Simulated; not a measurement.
Input file:

```yaml
crystal:
  lattice:
    - [-0.01014515, 2.93507465, 2.94911235]
    - [2.95248385, -0.0274624, 2.9664296]
    - [2.9383542, 2.93826225, -0.01333275]
  atoms:
    - { symbol: Sn, position: [0.0046052202, -0.0005236542, 0.0112512235] }
    - { symbol: Sb, position: [0.4953947798, 0.5005236542, 0.4887487765] }
basis:
  ecutwfc: 420
kpoints:
  mp_grid: { grid: [12, 12, 12] }
hamiltonian:
  xc: pbe
scf:
  occupations: { method: gaussian, width: 0.1 }
output:
  forces: true
  stress: true
  eigenvalues: true
```

It can be run as
```bash
dft run input.yaml --threads 1 --pin off --backend cpu --events-out ev --progress --plain --runs-dir out  # memory cap (--max-ram) not shown
```

The calculation used DFT PBE, scalar-relativistic, plane waves, PAW.

Abridged output (final results; tables in files aren't shown):

```
SCF 1 converged in 7 iterations: F = -12508.466559 eV  dr2 = 1.48e-8
SCF converged after 7 iterations
Free energy (F): -12508.466559 eV
Harris-Foulkes:  -12508.466559 eV  (|F-HF|=1.31e-8)
Internal energy: -12508.462779 eV  (E = F + TS)
E sigma→0 (E₀):  -12508.464669 eV
Entropy (-TS):   -0.003780 eV (-1.890 meV/atom)
Fermi energy:    11.839754 eV
--- Per-component energies (eV) ---
  E_band       = -208.376607
  E_kinetic    = 397.420295
  E_local      = -2297.316083  (includes V_loc(G=0)·N_el)
  E_nonlocal   = 330.947966
  E_hartree    = 1203.442970
  E_xc         = -522.608347
  E_vxc        = -194.569062  (∫ρ·V_xc dr)
  E_paw        = -8712.942386  (= ΣΔE_a)
  E_vpaw       = -851.753436  (= ΣTr[D̂ρ^β])
  E_aug_tail   = -0.000002  (compensation charges beyond the density's cutoff)
  E_ewald      = -2907.407192
  E_smearing   = -0.003780  (= −TS)
--- Forces (eV/Å), atoms counted from 1 ---
  atom   1  Sn    -0.20379931    -0.31330762    -0.06519941
  atom   2  Sb     0.20380047     0.31330922     0.06519985
--- Stress (GPa, compression-positive) ---
       10.433968       0.107060      -0.025280
        0.107060      11.174086       0.133717
       -0.025280       0.133717       9.084219
  P = ⅓ Tr σ = 10.2308 GPa (102.308 kbar)
--- Band table (eV; the first three rows and the last of 868) ---
  k-point 0: bands = ["-17.1026", "-17.0972", "-17.0812", "-17.0789", "-17.0764", "-9.7526", "-9.7504", "-9.7391", "-9.7383", "-9.7368", "-0.7786", "10.2417", "10.7828", "10.9247", "11.0211", "16.4432", "16.5545", "16.8071", "17.1668"]
  k-point 1: bands = ["-17.1022", "-17.0969", "-17.0809", "-17.0786", "-17.0761", "-9.7541", "-9.7518", "-9.7385", "-9.7382", "-9.7361", "-0.6912", "9.1571", "10.8070", "11.0243", "11.7850", "16.0821", "16.2760", "16.3601", "17.1275"]
  k-point 2: bands = ["-17.1013", "-17.0961", "-17.0799", "-17.0777", "-17.0753", "-9.7585", "-9.7558", "-9.7382", "-9.7362", "-9.7340", "-0.4300", "7.7272", "10.8504", "11.0482", "12.5485", "15.2709", "15.4151", "15.7013", "17.1529"]
  k-point 867: bands = ["-17.0983", "-17.0936", "-17.0754", "-17.0729", "-17.0716", "-9.7771", "-9.7732", "-9.7393", "-9.7250", "-9.7240", "1.7556", "3.2642", "11.4280", "11.5365", "12.5987", "12.7048", "13.0951", "13.7745", "21.6854"]
```

The run converged.

The PBE single point behind this (2 atoms in its input) needed 74 s (wall time) on one thread (processor not recorded). The program was a development build.
